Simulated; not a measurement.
The system is BP.

```
P B
1.0
     3.18832    0.00000    0.00000
    -1.59416    2.76116    0.00000
     0.00000    0.00000    5.29007
P B
2 2
Direct
  0.33333 0.66667 0.37459
  0.66667 0.33333 0.87459
  0.33333 0.66667 0.00041
  0.66667 0.33333 0.50041
```

Measurements of this composition are mostly on another form, of space group No. 216.

Base run:

```yaml
Program: an electronic-structure code
Functional: PBEsol
Potentials_or_basis: all-electron LAPW, scalar-relativistic
Cutoff: 256 eV (chosen from the basis error)
Basis_error_allowed: 0.002 eV/atom
k_mesh: 10 × 10 × 5
Occupations: fermi-dirac, width 0.05 eV
Spin: no spin polarisation
```

Its results: band gap on the k mesh 1.02 eV, indirect (least direct gap 2.70 eV); pressure -1.5 GPa; largest force 0.004 eV/Å.

Problem. The run is repeated on the same cell with these changes: functional from PBEsol to LDA. What comes out?

Solution. Band gap on the k mesh 1.06 eV, indirect (least direct gap 2.72 eV); pressure -4.7 GPa; largest force 0.005 eV/Å.

LDA binds more tightly than PBEsol, so the same cell stands under less pressure.

Caveats: the mesh misses the band edges, which the band path finds closer together.

Wall times with 4 atoms in the input: LDA band structure, 11 s; PBEsol band structure, 11 s. They ran on 2 threads of Arm Neoverse V1. The times give a sense of scale, and aren't a controlled comparison. The hosts were shared, so the times are rough. The program was a development build.
